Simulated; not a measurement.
## TiSi: a faulty run and its cure

The input below was meant for crystalline TiSi, with PBE, plane waves and PAW.

```yaml
crystal:
  lattice:
    - [2.010316435, 0.0, 0.0]
    - [0.0, 0.9560624984, 1.1321641371]
    - [0.0, -0.9560624984, 1.1321641371]
  atoms:
    - { symbol: Ti, position: [0.0, 0.044836, 0.044836] }
    - { symbol: Si, position: [0.5, 0.556664, 0.556664] }
basis:
  ecutwfc: 420
kpoints:
  mp_grid: { grid: [12, 16, 16] }
hamiltonian:
  xc: pbe
scf:
  occupations: { method: gaussian, width: 0.1 }
  max_iter: 78
output:
  forces: true
  stress: true
  eigenvalues: true
```

Command:

```bash
dft run input.yaml --threads 1 --pin off --max-ram 2560MiB --backend cpu --events-out ev --progress --plain --runs-dir out
```

Output, shortened (HF is the Harris–Foulkes energy, dr2 the density residual in eV):

```text
Crystal: 2 atoms, lattice volume = 4.352 Å³
Basis set: ecut = 420 eV, 83 PW (Γ), exchange–correlation on 30×20×20 points (8 copies of the dense FFT grid, shifted against one another)
Bands: 12, of which v1, the nominal top of the filled ones, is band 8 counted from 1 (7 counted from 0)
Symmetry: 4 space group operations
Space group: Amm2 (ITA 38), of the structure as read, at distance tolerance 1.6e-5 Å
k-points: 511 of 3072 (time reversal used)
Initial density: superposition of atomic densities, corrected by the library's trained network
SCF iter   1: HF=-3147.094774 eV  Δρ=3.95e0  dr2=3.35e2
SCF iter   2: HF=-3008.317545 eV  Δρ=7.85e-1  dr2=1.32e1
SCF iter   3: HF=-3000.283136 eV  Δρ=2.39e-1  dr2=1.46e0
SCF iter   4: HF=-2999.959746 eV  Δρ=1.14e-1  dr2=3.70e-1
   ...
SCF iter   7: HF=-2999.872232 eV  Δρ=1.10e-3  dr2=1.72e-5
SCF iter   8: HF=-2999.872247 eV  Δρ=1.71e-4  dr2=5.01e-7
SCF iter   9: F=-2999.872247 eV  HF=-2999.872247 eV  Δρ=4.11e-5  dr2=4.14e-8
SCF 1 converged in 9 iterations: F = -2999.872247 eV  dr2 = 4.14e-8
  Residual-converged pass: ⟨swp⟩=1.0  max |occ|·‖R‖ = 4.7e-6 eV (tolerance 6.7e-6 eV) dr2=4.14e-8  dr2_onsite=1.28e-8  max |Δocc| = 3.7e-8
SCF converged after 9 iterations
Free energy (F): -2999.872247 eV
E sigma→0 (E₀):  -2999.870931 eV
Entropy (-TS):   -0.002633 eV (-1.317 meV/atom)
Fermi energy:    83.248933 eV
--- Forces (eV/Å), atoms counted from 1 ---
  atom   1  Ti    -0.00000000    -0.00000000     1.47898716
  atom   2  Si     0.00000000     0.00000000    -1.47900619
--- Stress (GPa, compression-positive) ---
     6997.130072      -0.000000      -0.000000
       -0.000000    8387.936727      -0.000000
       -0.000000      -0.000000    8824.419382
  P = ⅓ Tr σ = 8069.8287 GPa (80698.287 kbar)
```

**Question.** The run converged, but its numbers aren't those of the intended crystal and state. Why?

**Answer.** The fault is lattice vectors converted from bohr twice. Every length is 0.529 of its true value, so the cell is crushed to 15 % of its volume. The cure is the vectors in angstrom.

Fix (which also takes the iteration limit of the reference run):

```diff
 crystal:
   lattice:
-    - [2.010316435, 0.0, 0.0]
-    - [0.0, 0.9560624984, 1.1321641371]
-    - [0.0, -0.9560624984, 1.1321641371]
+    - [3.798949, 0.0, 0.0]
+    - [0.0, 1.806697, 2.139481]
+    - [0.0, -1.806697, 2.139481]
 scf:
-  max_iter: 78
```

Result of the mended run: a pressure of -0.10 GPa, a largest force of 0.039 eV/Å, no gap. The faulty run's energy lay 68.33 eV per atom higher.

Time of the mended run: 22 s on 1 thread of Arm Neoverse V1 (shared host), peak memory 0.48 GiB.